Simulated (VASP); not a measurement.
# Cu3N (Pm-3m) in VASP: a series of runs

One crystal, Cu3N, is run at these levels: HSE06; tasks: single point.

Everything below comes from runs of VASP 6.6.1. Logs are shortened: lines on timing, memory, paths and dates and some standing lists are left out, and cuts for length are marked.

## 1. The crystal as given

The structure is cubic, space group Pm-3m (No. 221). The conventional cell has a = 3.807 Å, b = 3.807 Å, c = 3.807 Å, α = 90.00°, β = 90.00°, γ = 90.00°. Cu (site symmetry 4/mmm) has 2 N at 1.90 Å as nearest neighbours. N (site symmetry m-3m) has 6 Cu at 1.90 Å as nearest neighbours.

## 2. Single point, HSE06

Input file POSCAR:

```
Cu3N
1.0
    3.8070000000      0.0000000000      0.0000000000
    0.0000000000      3.8070000000      0.0000000000
    0.0000000000      0.0000000000      3.8070000000
Cu N
3 1
Direct
    0.0000000000      0.0000000000      0.5000000000
    0.0000000000      0.5000000000      0.0000000000
    0.5000000000      0.0000000000      0.0000000000
    0.0000000000      0.0000000000      0.0000000000
```

Input file INCAR.step1:

```
PREC = Accurate ; ENCUT = 400
EDIFF = 1E-5 ; ISMEAR = 0
SIGMA = 0.01 ; LREAL = False
LASPH = True ; NELM = 100
ALGO = Normal ; ISIF = 2
LWAVE = True ; LCHARG = False
NBANDS = 27 ; NKRED = 1
GGA = PE
```

Input file INCAR.step2:

```
PREC = Accurate ; ENCUT = 400
EDIFF = 1E-6 ; ISMEAR = 0
SIGMA = 0.01 ; LREAL = False
LASPH = True ; NELM = 100
ALGO = Normal ; ISIF = 2
LWAVE = False ; LCHARG = False
GGA = PE ; LHFCALC = True
HFSCREEN = 0.2 ; PRECFOCK = Fast
NBANDS = 27 ; NKRED = 1
ISTART = 1
```

Input file KPOINTS:

```
regular mesh
0
Gamma
  4 4 4
```

Potentials or basis: VASP PAW PBE potentials, release 64 (Cu, N).

Command:

```bash
> cat potpaw_PBE.64/Cu/POTCAR potpaw_PBE.64/N/POTCAR > POTCAR
> cp INCAR.step1 INCAR
> mpirun -np 1 vasp_std > vasp.out
> cp INCAR.step2 INCAR
> mpirun -np 1 vasp_std > vasp.out
```

OUTCAR:

```text
PREC = Accurate
   ENCUT = 400
   EDIFF = 1E-6
   ISMEAR = 0
   LREAL = False
   LASPH = True
   NELM = 100
   ISIF = 2
   GGA = PE
   LHFCALC = True
   HFSCREEN = 0.2
   PRECFOCK = Fast
   NKRED = 1
   ISTART = 1

 Found     10 irreducible k-points:

 Following reciprocal coordinates:
            Coordinates               Weight
  0.000000  0.000000  0.000000      1.000000
  0.250000  0.000000  0.000000      6.000000
  0.500000  0.000000  0.000000      3.000000
  0.250000  0.250000  0.000000     12.000000
  0.500000  0.250000  0.000000     12.000000
  0.500000  0.500000  0.000000      3.000000
   k-points           NKPTS =     10   k-points in BZ     NKDIM =     64   number of bands    NBANDS=     27
   number of dos      NEDOS =    301   number of ions     NIONS =      4
   total plane-waves  NPLWV =  21952
   dimension x,y,z NGX =    28 NGY =   28 NGZ =   28
   dimension x,y,z NGXF=    56 NGYF=   56 NGZF=   56
   ions per type =               3   1
   NGX,Y,Z   is equivalent  to a cutoff of  12.23, 12.23, 12.23 a.u.
   NGXF,Y,Z  is equivalent  to a cutoff of  24.45, 24.45, 24.45 a.u.
 SYSTEM =  unknown system
   PREC   = accura    normal or accurate (medium, high low for compatibility)
   ISTART =      1    job   : 0-new  1-cont  2-samecut
   ICHARG =      0    charge: 1-file 2-atom 10-const
   ISPIN  =      1    spin polarized calculation?
   LNONCOLLINEAR =      F non collinear calculations
   LSORBIT =      F    spin-orbit coupling
   LASPH  =      T    aspherical Exc in radial PAW
   ENCUT  =  400.0 eV  29.40 Ry    5.42 a.u.   6.21  6.21  6.21*2*pi/ulx,y,z
   NELM   =    100;   NELMIN=  2; NELMDL=  0     # of ELM steps
   EDIFF  = 0.1E-05   stopping-criterion for ELM
   LREAL  =      F    real-space projection
   EDIFFG = 0.1E-04   stopping-criterion for IOM
   NSW    =      0    number of steps for IOM
   IBRION =     -1    ionic relax: 0-MD 1-quasi-New 2-CG
   NFREE  =      0    steps in history (QN), initial steepest desc. (CG)
   ISIF   =      2    stress and relaxation
   ISYM   =      3    0-nonsym 1-usesym 2-fastsym
   POTIM  = 0.5000    time-step for ionic-motion
   TEBEG  =    0.0;   TEEND  =   0.0 temperature during run
   PSTRESS=    0.0 pullay stress
   NELECT =      38.0000    total number of electrons
   NUPDOWN=      -1.0000    fix difference up-down
   EMIN   =  10.00;   EMAX   =-10.00  energy-range for DOS
   EFERMI =   0.00;   METHOD = LEGACY
   ISMEAR =     0;   SIGMA  =   0.01  broadening in eV -4-tet -1-fermi 0-gaus
   EFERMI_NEDOS =   21; number of points for ismear=-14 and -15
   IALGO  =     38    algorithm
   IMIX   =      1    mixing-type and parameters
     AMIX     =   0.40;   BMIX     =  1.00
     AMIX_MAG =   1.60;   BMIX_MAG =  1.00
  volume/ion in A,a.u.               =      13.79        93.09
  Fermi-wavevector in a.u.,A,eV,Ry     =   1.445728  2.732029 28.437924  2.090128
  Thomas-Fermi vector in A             =   2.563877
   LORBIT       =      0    0 simple, 1 ext, 2 COOP (PROOUT), +10 PAW based schemes
   GGA     = PE    functional components
   LHFCALC =     T    Hartree Fock is set to
   PRECFOCK=fast      Normal, Fast or Accurate (Low or Medium for compatibility)
   ENCUT4O =  -1.0   cutoff for four orbital integrals eV
   NKREDX  =     1    reduce k-point grid by
   NKREDY  =     1    reduce k-point grid by
   NKREDZ  =     1    reduce k-point grid by
   AEXX    =    0.2500 exact exchange contribution
   HFSCREEN=    0.2000 screening length (either q_TF or 0.3 A-1)
   HFSCREENC=   0.2000 screening length for correlation (either q_TF or 0.3 A-1)
   ENCUTFOCK=  -1.0 apply spherical cutoff to Coloumb kernel
   IVDW    =     0    specifies the selected vdW correction
   LEPSILON=     F    determine dielectric tensor
   LRPA    =     F    only Hartree local field effects (RPA)
 non-spin polarized calculation
 Gauss-broadening in eV      SIGMA  =   0.01
  energy-cutoff  :      400.00
  volume of cell :       55.18
 maximum number of plane-waves:      1024
 NGX is ok and might be reduce to    28
  NGX = 14; NGY = 14; NGZ = 14

 number of electron      37.9999908 magnetization

 Free energy of the ion-electron system (eV)
  ---------------------------------------------------
  ext. energy  EPLUGINS =         0.00000000
  ---------------------------------------------------
  free energy    TOTEN  =       -20.45851887 eV

  energy without entropy =      -20.45851887  energy(sigma->0) =      -20.45851887

 E-fermi :   4.2732     XC(G=0):  -8.8279

 val. band max:        4.1552629151   @ k =   0.5000   0.5000   0.5000
 cond. band min:       5.1218672061   @ k =   0.5000   0.5000   0.0000
 fundamental gap:      0.9666042910
 Fermi energy:         4.2731677274

 k-point     1 :       0.0000    0.0000    0.0000
  band No.  band energies     occupation
      1     -14.0058      2.00000
      2      -1.4898      2.00000
      3      -0.6669      2.00000
      4      -0.6669      2.00000
      5      -0.6669      2.00000
      6      -0.6542      2.00000
[... 19 lines left out ...]
     26      18.3443      0.00000
     27      18.3443      0.00000

 k-point     2 :       0.2500    0.0000    0.0000
  band No.  band energies     occupation
      1     -13.7896      2.00000
      2      -2.4666      2.00000
      3      -1.4459      2.00000
      4      -1.4459      2.00000
      5      -0.9079      2.00000
      6      -0.6093      2.00000
[... 19 lines left out ...]
     26      15.7374      0.00000
     27      16.4108      0.00000

 k-point     3 :       0.5000    0.0000    0.0000
  band No.  band energies     occupation
      1     -13.5518      2.00000
      2      -3.6066      2.00000
      3      -1.7780      2.00000
      4      -1.7780      2.00000
      5      -0.5472      2.00000
      6      -0.3560      2.00000
[... 19 lines left out ...]
     26      15.2390      0.00000
     27      15.2390      0.00000

 k-point     4 :       0.2500    0.2500    0.0000
  band No.  band energies     occupation
      1     -13.5713      2.00000
      2      -2.7010      2.00000
      3      -2.6914      2.00000
      4      -1.8645      2.00000
      5      -0.4608      2.00000
      6      -0.3083      2.00000
[... 19 lines left out ...]
     26      15.4426      0.00000
     27      16.9008      0.00000

 k-point     5 :       0.5000    0.2500    0.0000
  band No.  band energies     occupation
      1     -13.3300      2.00000
      2      -3.7363      2.00000
      3      -2.8864      2.00000
      4      -2.1362      2.00000
      5      -0.1301      2.00000
      6      -0.0148      2.00000
[... 19 lines left out ...]
     26      16.1125      0.00000
     27      16.2323      0.00000

 k-point     6 :       0.5000    0.5000    0.0000
  band No.  band energies     occupation
      1     -13.0849      2.00000
      2      -3.8577      2.00000
      3      -3.8577      2.00000
      4      -2.3883      2.00000
      5       0.2493      2.00000
      6       0.2493      2.00000
[... 19 lines left out ...]
     26      16.3994      0.00000
     27      17.8395      0.00000

 [... further k-points ...]
[... 5 lines left out ...]
  --------------------------------------------------------------------------------------
  -------------------------------------------------------------------------------------
  Total       -0.0292474     -0.0292474     -0.0292474      0.0000000     -0.0000000      0.0000000
  in kB       -0.8492773     -0.8492773     -0.8492773      0.0000000     -0.0000000      0.0000000
  external PRESSURE =      -0.8492773 kB  Pullay stress =       0.0000000 kB

 VOLUME and BASIS-vectors are now :
 -----------------------------------------------------------------------------
  energy-cutoff  :      400.00
  volume of cell :       55.18
      direct lattice vectors                 reciprocal lattice vectors
     3.807000000  0.000000000  0.000000000     0.262674022  0.000000000  0.000000000
     0.000000000  3.807000000  0.000000000     0.000000000  0.262674022  0.000000000
     0.000000000  0.000000000  3.807000000     0.000000000  0.000000000  0.262674022

 POSITION                                       TOTAL-FORCE (eV/Angst)
 -----------------------------------------------------------------------------------
      0.00000      0.00000      1.90350         0.000000      0.000000      0.000000
      0.00000      1.90350      0.00000         0.000000      0.000000      0.000000
      1.90350      0.00000      0.00000         0.000000      0.000000      0.000000
      0.00000      0.00000      0.00000         0.000000      0.000000      0.000000
 -----------------------------------------------------------------------------------
    total drift:                                0.000002      0.000003      0.000003

  FREE ENERGIE OF THE ION-ELECTRON SYSTEM (eV)
  ---------------------------------------------------
  free  energy   TOTEN  =       -20.4585188708 eV

  energy  without entropy=      -20.4585188708  energy(sigma->0) =      -20.45851887
```

Run time: 5.9 min. Hardware: 1 thread of Intel Xeon Platinum 8488C (Sapphire Rapids), shared host; peak memory 0.25 GiB.

The run converged, but some of its settings lie outside the range that counts as converged, so its numbers aren't taken as properties of the crystal.

What came out:

| Item | Value |
| --- | --- |
| Free energy | -20.4585 eV |
| Band gap on the k mesh | 0.97 eV, indirect (least direct gap 1.69 eV) |

Caveat: the cutoff is under 1.25 times the usual one of these potentials, so pressure, stress and relaxed cells hold a basis-set (Pulay) error; the PAW data sets were made with another functional, which shifts forces and pressure a little.

## 3. Single point, HSE06

POSCAR is that of step 2.

INCAR.step1: that of step 2 with these lines changed.

```diff
@@ -1,2 +1,2 @@
-PREC = Accurate ; ENCUT = 400
+PREC = Accurate ; ENCUT = 460
 EDIFF = 1E-5 ; ISMEAR = 0
```

INCAR.step2: that of step 2 with these lines changed.

```diff
@@ -1,2 +1,2 @@
-PREC = Accurate ; ENCUT = 400
+PREC = Accurate ; ENCUT = 460
 EDIFF = 1E-6 ; ISMEAR = 0
```

KPOINTS is that of step 2.

Potentials or basis: VASP PAW PBE potentials, release 64 (Cu, N).

Command:

```bash
> cat potpaw_PBE.64/Cu/POTCAR potpaw_PBE.64/N/POTCAR > POTCAR
> cp INCAR.step1 INCAR
> mpirun -np 1 vasp_std > vasp.out
> cp INCAR.step2 INCAR
> mpirun -np 1 vasp_std > vasp.out
```

It took 8 min on 1 thread of Intel Xeon Platinum 8488C (Sapphire Rapids), shared host; peak memory 0.26 GiB.

The run converged, but some of its settings lie outside the range that counts as converged, so its numbers aren't taken as properties of the crystal.

What came out:

| Quantity | Value |
| --- | --- |
| Free energy | -20.4690 eV |
| Pressure | 1.3 GPa |
| Band gap on the k mesh | 0.97 eV, indirect (least direct gap 1.69 eV) |

Caveat: the cutoff is under 1.25 times the usual one of these potentials, so pressure, stress and relaxed cells hold a basis-set (Pulay) error; the PAW data sets were made with another functional, which shifts forces and pressure a little.
